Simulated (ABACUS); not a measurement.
# VO2 (C2/m) in ABACUS: single point with OLYP

Aim: the single point of VO2 with OLYP.

All numbers are computed with ABACUS 3.10.1; they aren't measurements. Logs are shortened: lines on timing, memory, paths and dates and some standing lists are left out, and cuts for length are marked.

### Step 1. The structure

It takes space group C2/m (No. 12, monoclinic). The conventional cell has a = 5.024 Å, b = 3.067 Å, c = 5.048 Å, α = 90.00°, β = 107.92°, γ = 90.00°. V (site symmetry 2/m) is surrounded by 6 O at 1.89 to 2.02 Å. O (site symmetry m) has 3 V at 1.89 to 2.02 Å as nearest neighbours.

The cell comes from a database or a generator and needn't be the stable form of this composition.

### Step 2. Single point, OLYP, collinear spin, ferromagnetic start

The input, INPUT:

```
INPUT_PARAMETERS
suffix              VO2
calculation         scf
basis_type          pw
pseudo_dir          ./
symmetry            1
dft_functional      GGA_X_OPTX+GGA_C_LYP
ecutwfc             84
pseudo_rcut         10
nspin               2
nbands              24
ks_solver           dav
smearing_method     fd
smearing_sigma      0.00367493
scf_thr             1e-08
scf_nmax            100
mixing_type         broyden
mixing_beta         0.4
cal_force           1
cal_stress          1
out_chg             1
out_pot             2
out_elf             1
```

The input, STRU:

```
ATOMIC_SPECIES
V 50.9415 V.upf
O 15.9990 O.upf

LATTICE_CONSTANT
5.5618465285

LATTICE_VECTORS
0.8535175737 -0.5210640568 0.0000000000
0.8535175737 0.5210640568 0.0000000000
-0.5276252773 0.0000000000 1.6319737119

ATOMIC_POSITIONS
Cartesian

V
0.0
1
0.0000000000 0.0000000000 0.0000000000 1 1 1 mag 2

O
0.0
2
0.0251512076 0.0000000000 1.3038164379 1 1 1 mag 0
1.1542586627 0.0000000000 0.3281572740 1 1 1 mag 0
```

The input, KPT:

```
K_POINTS
0
Gamma
8 8 5 0 0 0
```

Potentials or basis: PseudoDojo NC SR 0.5 PBE standard, plane waves.

Started as:

```
$ OMP_NUM_THREADS=1 mpirun -np 4 abacus > log
```

running log:

```text
ABACUS v3.10.1

               Atomic-orbital Based Ab-initio Computation at UStc

 ------------------------------------------------------------------------------------

 READING GENERAL INFORMATION
                           global_out_dir = OUT.VO2/
                           global_in_card = INPUT
                               pseudo_dir = ./
                              orbital_dir =
                                    DSIZE = 4
                                    GSIZE = 1

 READING UNITCELL INFORMATION
                                    ntype = 2
                  lattice constant (Bohr) = 5.56185
              lattice constant (Angstrom) = 2.9432

 READING ATOM TYPE 1
                               atom label = V
                      L=0, number of zeta = 1
                      L=1, number of zeta = 1
                      L=2, number of zeta = 1
             number of atom for this type = 1
               magnetization of element 1 = 2

 READING ATOM TYPE 2
                               atom label = O
                      L=0, number of zeta = 1
                      L=1, number of zeta = 1
                      L=2, number of zeta = 1
             number of atom for this type = 2
               magnetization of element 2 = 0

                        TOTAL ATOM NUMBER = 3
CARTESIAN COORDINATES ( UNIT =       5.561846528500 Bohr ).
    atom                   x                   y                   z     mag                  vx                  vy                  vz
tauc_V1            0.0000000000        0.0000000000        0.0000000000  2.0000        0.0000000000        0.0000000000        0.0000000000
tauc_O1            0.0251512076        0.0000000000        1.3038164379  0.0000        0.0000000000        0.0000000000        0.0000000000
tauc_O2            1.1542586627        0.0000000000        0.3281572740  0.0000        0.0000000000        0.0000000000        0.0000000000

                          Volume (Bohr^3) = 249.749
                             Volume (A^3) = 37.0089

 Lattice vectors: (Cartesian coordinate: in unit of a_0)
            +0.853518           -0.521064                  +0
            +0.853518           +0.521064                  +0
            -0.527625                  +0            +1.63197
 Reciprocal vectors: (Cartesian coordinate: in unit of 2 pi/a_0)
            +0.585811           -0.959575           +0.189396
            +0.585811           +0.959575           +0.189396
                   -0                  -0           +0.612755
 The esolver type has been set to : ksdft_pw

                PAO radial cut off (Bohr) = 10

 Read in pseudopotential file is V.upf
                     pseudopotential type = NC
          exchange-correlation functional = PBE
                 nonlocal core correction = 1
                        valence electrons = 13
                                     lmax = 2
                           number of zeta = 4
                     number of projectors = 6
                           L of projector = 0
                           L of projector = 0
                           L of projector = 1
                           L of projector = 1
                           L of projector = 2
                           L of projector = 2
 XC functional updated to : GGA_X_OPTX+GGA_C_LYP
          exchange-correlation functional = GGA_X_OPTX+GGA_C_LYP
                PAO radial cut off (Bohr) = 10
[... 196 lines left out ...]
 V non-local projectors:
 projector 1 L=0
 projector 2 L=0
 projector 3 L=1
 projector 4 L=1
 projector 5 L=2
 projector 6 L=2
 O non-local projectors:
 projector 1 L=0
 projector 2 L=0
 projector 3 L=1
 projector 4 L=1
 projector 5 L=2
      TOTAL NUMBER OF NONLOCAL PROJECTORS = 44

 Init Non-Local PseudoPotential table :
 Init Non-Local-Pseudopotential done.

                                     npwx = 824

 Make real space PAO into reciprocal space.
       max mesh points in Pseudopotential = 1001
     dq(describe PAO in reciprocal space) = 0.01
                                    max q = 1104

 number of pseudo atomic orbitals for V is 4
WARNING: norm of atomic wavefunction # 3 of atomic type V is 0.999996, renormalized
WARNING: norm of atomic wavefunction # 4 of atomic type V is 0.999746, renormalized

 number of pseudo atomic orbitals for O is 2

 -------------------------------------------
 SELF-CONSISTENT
 -------------------------------------------
                                 init_chg = atomic

 PW ALGORITHM --------------- ION=   1  ELEC=   1--------------------------------
          total magnetism (Bohr mag/cell) = 1
       absolute magnetism (Bohr mag/cell) = 1.10639
                        nelec for spin up = 13
                      nelec for spin down = 12
[... 225 lines left out ...]
 Density error is 1.93135744551e-09
                          Error Threshold = 1.32468102444e-10
----------------------------------------------------------
     Energy           Rydberg                 eV
----------------------------------------------------------
 E_KohnSham     -214.3028042152      -2915.7392347051
 E_KS(sigma->0) -214.3022218359      -2915.7313110280
 E_Harris       -214.3026875600      -2915.7376475297
 E_band         -22.3106314002       -303.5517130209
 E_one_elec     -133.4347476091      -1815.4728786759
 E_Hartree      76.7100111582        1043.6932453946
 E_xc           -39.9354271551       -543.3493613733
 E_Ewald        -117.6414758505      -1600.5943926962
 E_entropy(-TS) -0.0011647586        -0.0158473542
 E_descf        0.0000000000         0.0000000000
 E_exx          0.0000000000         0.0000000000
 E_Fermi        0.5525626405         7.5180004131
----------------------------------------------------------

 charge density convergence is achieved
 final etot is -2915.7392347 eV
 EFERMI = 7.5180004131 eV
The vacuum level is 13.474671503 eV

 STATE ENERGY(eV) AND OCCUPATIONS    NSPIN == 2
SPIN UP :
 1/93 kpoint (Cartesian) = 0.0000 0.0000 0.0000 (812 pws)
       1       -58.7897     0.00312500
       2       -32.5770     0.00312500
       3       -32.4447     0.00312500
       4       -32.4190     0.00312500
       5       -11.9140     0.00312500
       6       -10.0441     0.00312500
[... 146 lines left out ...]
      23        26.1127        0.00000
      24        29.1205        0.00000

[... levels at 180 further k points ...]

------------------------------------------------------------------------------------------
 TOTAL-FORCE (eV/Angstrom)
------------------------------------------------------------------------------------------
                        V1         0.0000000000         0.0000000000         0.0000000000
                        O1         0.1401907713         0.0000000000         0.7441391572
                        O2        -0.1401907713         0.0000000000        -0.7441391572
------------------------------------------------------------------------------------------

----------------------------------------------------------------
 TOTAL-STRESS (KBAR)
----------------------------------------------------------------
       -86.9862524891         0.0000000000       -10.8580928640
        -0.0000000000      -115.2352067123         0.0000000000
       -10.8580928640        -0.0000000000       -29.2081354955
----------------------------------------------------------------
 TOTAL-PRESSURE: -77.143198 KBAR

 --------------------------------------------
 !FINAL_ETOT_IS -2915.7392347050727039 eV
 --------------------------------------------
```

stdout:

```text
ABACUS v3.10.1

               Atomic-orbital Based Ab-initio Computation at UStc

 dft_functional readin is: GGA_X_OPTX+GGA_C_LYP
 dft_functional in pseudopot file is: PBE
 Please make sure this is what you need
[... 52 lines left out ...]
----------------------------------------------------------------
 TOTAL-STRESS (KBAR)
----------------------------------------------------------------
       -86.9862524891         0.0000000000       -10.8580928640
        -0.0000000000      -115.2352067123         0.0000000000
       -10.8580928640        -0.0000000000       -29.2081354955
----------------------------------------------------------------
 TOTAL-PRESSURE: -77.143198 KBAR
```

Wall time 60 s (4 MPI ranks of AMD EPYC 9R45 (Zen 5), shared host); peak memory 0.52 GiB.

Results:

```yaml
Free_energy: -2915.7392 eV
Pressure: -7.7 GPa
Largest_force: 0.757 eV/Å
Band_gap_on_the_k_mesh: none (metal or under the smearing width)
Net_moment: 1.00 μB per cell
Absolute_moment: 1.31 μB per cell
```

Forces on the atoms (eV/Å):
```
V    0.000  0.000  0.000
O    0.140  0.000  0.744
O   -0.140  0.000 -0.744
```

Caveat: the potentials were made for another functional, which shifts forces and pressure; semilocal functionals often make such compounds metallic where correlation or magnetic order opens a gap, which also shifts bond lengths.
